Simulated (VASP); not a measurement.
Input of a VASP 6.6.1 run:

Contents of INCAR:

```
PREC     = Accurate       # precision mode
ENCUT    = 520            # plane-wave cutoff, eV
EDIFF    = 1E-6           # SCF threshold, eV
ISMEAR   = 0              # smearing method
SIGMA    = 0.15           # smearing width, eV
LREAL    = False          # projectors in reciprocal space
LASPH    = True           # aspherical terms in the spheres
NELM     = 100            # most SCF steps
ALGO     = Fast           # electronic algorithm
ISIF     = 2              # what is computed and relaxed
LWAVE    = False          # write WAVECAR
LCHARG   = False          # write CHGCAR
NBANDS   = 15             # bands
```

Contents of KPOINTS:

```
Automatic mesh
0
Gamma
  14 14 14
```

POSCAR

```
YAs
1.0
    0.0000000000      2.8930000000      2.8930000000
    2.8930000000      0.0000000000      2.8930000000
    2.8930000000      2.8930000000      0.0000000000
Y As
1 1
Direct
    0.0000000000      0.0000000000      0.0000000000
    0.5000000000      0.5000000000      0.5000000000
```

Potentials or basis: VASP PAW LDA potentials, release 64 (Y_sv, As).

The run is started by

```sh
$ cat potpaw_LDA.64/Y_sv/POTCAR potpaw_LDA.64/As/POTCAR > POTCAR
$ mpirun -np 1 vasp_std > vasp.out
```

**Question.** Predict the band gap on the k mesh.

**Answer.** None (metal or under the smearing width).

**Question.** What does it give for the pressure?

**Answer.** -3.5 GPa.

The LDA single point behind this (2 atoms in its input) took 2.6 min of wall time on one MPI rank of Intel Xeon Platinum 8375C (Ice Lake). The host was shared with other jobs, which can slow a run.
